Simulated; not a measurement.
## RbMnBr3, space group P6_3/mmc: a conversion between chain and input file

Computed with the program's Python interface.

The script reads `rbmnbr3.yaml`:
```yaml
crystal:
  lattice:
    - [7.56, 0.0, 0.0]
    - [-3.78, 6.547152, 0.0]
    - [0.0, 0.0, 6.35]
  atoms:
    - { symbol: Rb, position: [0.333333, 0.666667, 0.75] }
    - { symbol: Rb, position: [0.666667, 0.333333, 0.25] }
    - { symbol: Mn, position: [0.0, 0.0, 0.0], spin: 2.8 }
    - { symbol: Mn, position: [0.0, 0.0, 0.5], spin: 2.8 }
    - { symbol: Br, position: [0.165, 0.33, 0.25] }
    - { symbol: Br, position: [0.835, 0.165, 0.75] }
    - { symbol: Br, position: [0.67, 0.835, 0.25] }
    - { symbol: Br, position: [0.835, 0.67, 0.75] }
    - { symbol: Br, position: [0.165, 0.835, 0.25] }
    - { symbol: Br, position: [0.33, 0.165, 0.75] }
magnetization:
  spin_polarized: true
kpoints:
  mp_grid: { grid: [4, 4, 4] }
hamiltonian:
  xc: pbesol
scf:
  occupations: { method: fermi_dirac, width: 0.15 }
basis:
  ecutwfc: "35 Ry"
output:
  forces: true
```

`run_convert.py`:
```python
"""Turn an input file for RbMnBr3 into a chain of calls."""

import logging
import sys

import dft as az

logging.basicConfig(stream=sys.stdout, format="[%(levelname)s] %(message)s")
log = logging.getLogger("run")
log.setLevel(logging.INFO)


def main() -> None:
    base = az.Calculation.from_yaml("rbmnbr3.yaml")
    print(base.to_python())


if __name__ == "__main__":
    main()
```

```console
$ python run_convert.py
(
    az.Lattice.of(((7.56, 0.0, 0.0), (-3.78, 6.547152, 0.0), (0.0, 0.0, 6.35)))
    .atom("Rb", (0.333333, 0.666667, 0.75))
    .atom("Rb", (0.666667, 0.333333, 0.25))
    .atom("Mn", (0.0, 0.0, 0.0), moment=2.8)
    .atom("Mn", (0.0, 0.0, 0.5), moment=2.8)
    .atom("Br", (0.165, 0.33, 0.25))
    .atom("Br", (0.835, 0.165, 0.75))
    .atom("Br", (0.67, 0.835, 0.25))
    .atom("Br", (0.835, 0.67, 0.75))
    .atom("Br", (0.165, 0.835, 0.25))
    .atom("Br", (0.33, 0.165, 0.75))
    .calculation()
    .basis(cutoff=476.19925930478996)
    .kpoints(4, 4, 4)
    .functional("pbesol")
    .spin("collinear")
    .occupations(method="fermi_dirac", width=0.15)
    .forces()
)
```

The input is only written out: it wasn't run, and its settings aren't tested.

Run time: the run behind this (10 atoms in its input) took 0.4 s (wall time) on one thread of Arm Neoverse V2. The host was shared, so the time is rough. The program was a development build.
